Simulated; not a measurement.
What DFT gives for SrGa2H2

```
CELL_PARAMETERS angstrom
2.22296 3.85028 0.00000
-2.22296 3.85028 0.00000
0.00000 0.00000 4.75539
ATOMIC_POSITIONS crystal
Ga 0.33330 0.33340 0.46560
Ga 0.66670 0.66660 0.53440
H 0.33330 0.33340 0.10670
H 0.66670 0.66660 0.89330
Sr 0.00000 0.00000 0.00000
```

Single point with r2SCAN, no spin polarisation. Cutoff 500 eV, PAW datasets, 7×7×6 Γ-centred k mesh, cold filling (width 0.0268 eV).

Problem. Metal or insulator?

Solution. It is a semimetal on this mesh, with about 0.054 states/eV a cell as the mean within 0.25 eV of the Fermi level, mostly Ga p (78 %).

Problem. Where is the largest force?

Solution. The largest is on Ga1 (and as large on other atoms): 0.21 eV/Å, components (0.00, 0.00, -0.21). It makes 0° with the line to a nearest neighbour, H3 at 1.71 Å, pointing towards it.

Problem. What does the stress say?

Solution. The pressure is -2.3 GPa (compression positive), so with the atoms held at these fractions the cell would first shrink.

Problem. Which element gives electrons and which takes them?

Solution. Bader charges in e: Sr +1.49, Ga -0.17, H -0.57. In the mean Sr gives up most and H takes most.

Origin: a database entry at a rescaled volume.

The run behind this (5 atoms in its input) took 2.1 min of wall time on one thread (processor not recorded). The program was a development build.
